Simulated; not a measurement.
In2Au: equation of state with PBEsol

The system is In2Au.

```
Au In
1.0
     0.00000    3.25100    3.25100
     3.25100    0.00000    3.25100
     3.25100    3.25100    0.00000
Au In
1 2
Direct
  0.00000 0.00000 0.00000
  0.75000 0.75000 0.75000
  0.25000 0.25000 0.25000
```

```
Program             : unnamed code
Task                : equation of state
Functional          : PBEsol
Potentials or basis : all-electron LAPW, scalar-relativistic
Basis error allowed : 0.002 eV/atom
k mesh              : 7 × 7 × 7
Occupations         : fermi-dirac, width 0.05 eV
Spin                : no spin polarisation
```

- Equilibrium volume: 23.44 Å³/atom
- Bulk modulus: 61 GPa
- Pressure derivative of the bulk modulus: 6.7 (rough: it moves with the points fitted)

Energy against volume, from the lowest point:
```
volume (Å³/atom)  energy (meV/atom)
          21.532              36.73
          21.990              20.03
          22.448               8.80
          22.907               2.40
          23.365               0.00
          23.823               1.05
          24.281               5.30
```

All runs of the series together: 55 s on 2 threads of Arm Neoverse V2, with other jobs on the host.

The run has no spin-orbit coupling, so splittings on Au are missing. Zero-point motion and thermal expansion aren't in these numbers.
